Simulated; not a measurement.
A crystal relaxed with r2SCAN has space group C2/m (No. 12) and a = 6.885 Å, b = 9.471 Å, c = 5.536 Å, β = 99.9°.

| atom | site | x | y | z |
| --- | --- | --- | --- | --- |
| Y | 4g | 0.5000 | 0.1913 | 0.0000 |
| Xx | 4i | 0.7433 | 0.0000 | 0.6005 |
| O | 8j | 0.7681 | 0.1727 | 0.7995 |
| O | 4i | 0.5587 | 0.0000 | 0.2710 |
| O | 2c | 0.0000 | 0.0000 | 0.5000 |

r2SCAN gives an indirect gap of 4.90 eV, from M to Γ; the least direct gap is 5.06 eV at Γ. The HSE06 gap is indirect, 5.92 eV (M to Γ), below the direct gap of 6.08 eV at Γ. PBE gives an indirect gap of 4.45 eV, from M to Γ; the least direct gap is 4.60 eV at Γ. Meshes: r2SCAN 6×6×6, HSE06 4×4×4, PBE 6×6×6. r2SCAN's ε∞ is 3.6, 3.4 and 3.3 along x, y and z.

Problem. Which element is Xx?
A. Sn
B. Ti
C. Hf
D. Zr

Solution. C. Xx is Hf: Y₂Hf₂O₇ (C2/m) from a database of computed structures. Y is surrounded by 6 O at 2.20–2.34 Å; Hf is surrounded by 5 O at 1.94–2.31 Å; O is surrounded by 1 Hf at 1.96 Å and 2 Y at 2.20–2.32 Å; O is surrounded by 2 Hf at 2.03–2.31 Å and 2 Y at 2.34 Å; O is surrounded by 2 Hf at 1.94 Å.

Calculated for a static, non-magnetic cell.

The runs are scalar-relativistic, without spin-orbit coupling.

The meshes of the hybrids are coarse, so their gaps aren't converged to the digits shown.

For a response run the program warns that the ground state's bands aren't all converged, so ε∞ carries an extra error.

Timing: 7 timed runs behind this (inputs of 11 atoms) took 12 to 92 s of wall time each (median 29 s), on one NVIDIA H100 GPU, with 2 threads of AMD EPYC 7R13 (Zen 3). Among them: r2SCAN single point, 12 s; PBE band structure, 17 s; PBE relaxation, 21 s; r2SCAN relaxation, 29 s; HSE06 single point, 92 s. This isn't a like-for-like benchmark. The hosts were shared, so the times are rough. The program was a development build.
